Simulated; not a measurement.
Equilibrium volume of BeS by functional

```xyz
2
Lattice="0.0000 2.4250 2.4250 2.4250 0.0000 2.4250 2.4250 2.4250 0.0000" Properties=species:S:1:pos:R:3 pbc="T T T"
Be    0.0000    0.0000    0.0000
S     3.6375    3.6375    3.6375
```

The conventional cell has a = 4.850 Å, b = 4.850 Å, c = 4.850 Å, α = 90.00°, β = 90.00°, γ = 90.00°. Be (atom 1) is surrounded by 4 S at 2.10 Å. Around S (atom 2) lie 4 Be at 2.10 Å.

The cell is COD entry 9008836, as deposited and not checked against the literature; nothing was relaxed. It is an old determination, and later ones may differ.

All-electron LAPW, scalar-relativistic.

The runs use a Γ-centred 9×9×9 k mesh, Fermi–Dirac smearing of 0.02 eV, basis error target 0.25 meV/atom, no spin polarisation.

With PBE, a Birch–Murnaghan fit over five volumes gives V0 = 14.49 Å³/atom, B0 = 92.8 GPa and B0′ = 3.78. At the listed cell (14.26 Å³/atom) the functionals give these pressures:

```json
{"functional": "PBE", "P (GPa)": "1.52"}
{"functional": "LDA", "P (GPa)": "-3.23"}
{"functional": "PBEsol", "P (GPa)": "-0.76"}
{"functional": "r²SCAN", "P (GPa)": "1.18"}
```

Question: Taking the stiffness at this cell, B = B0 + B0′P = 98.6 GPa, to hold for all functionals, estimate each one's zero-pressure volume for this shape.

Answer: Murnaghan's form from the cell, V0 = V (1 − B0′P/B)^(−1/B0′), gives LDA 13.83, PBEsol 14.15, r²SCAN 14.44 Å³/atom, against 14.49 for PBE; in length, LDA -1.5 %, PBEsol -0.8 %, r²SCAN -0.1 % from PBE. Each functional's own stiffness differs, by 20 to 30 % at times, and the shifts of volume are uncertain by as much.

Question: A second LDA run at V/V(cell) = 1.04 gives -6.49 GPa. Use both LDA points to improve its estimate.

Answer: The mean modulus over that step is −ΔP/Δln V = 83 GPa. A Murnaghan curve with the same B0′ through both points has B0 = 102 GPa and V0 = 13.79 Å³/atom, which replaces the first estimate of 13.83.

Question: A second PBEsol run at V/V(cell) = 1.04 gives -4.19 GPa. Use both PBEsol points to improve its estimate.

Answer: The mean modulus over that step is −ΔP/Δln V = 87 GPa. A Murnaghan curve with the same B0′ through both points has B0 = 97 GPa and V0 = 14.15 Å³/atom, which confirms the first estimate of 14.15.

Run times: 10 timed runs behind this (inputs of 2 atoms) needed 2.6 to 6 s of wall time each (median 3.2 s), on one thread of Intel Xeon 6975P-C (Granite Rapids). Launch command: `dft run input.yaml --threads 1 --pin off --max-ram 2048MiB --backend cpu --events-out ev --progress --plain --runs-dir out`. The hosts were shared with other jobs. The program was a development build.
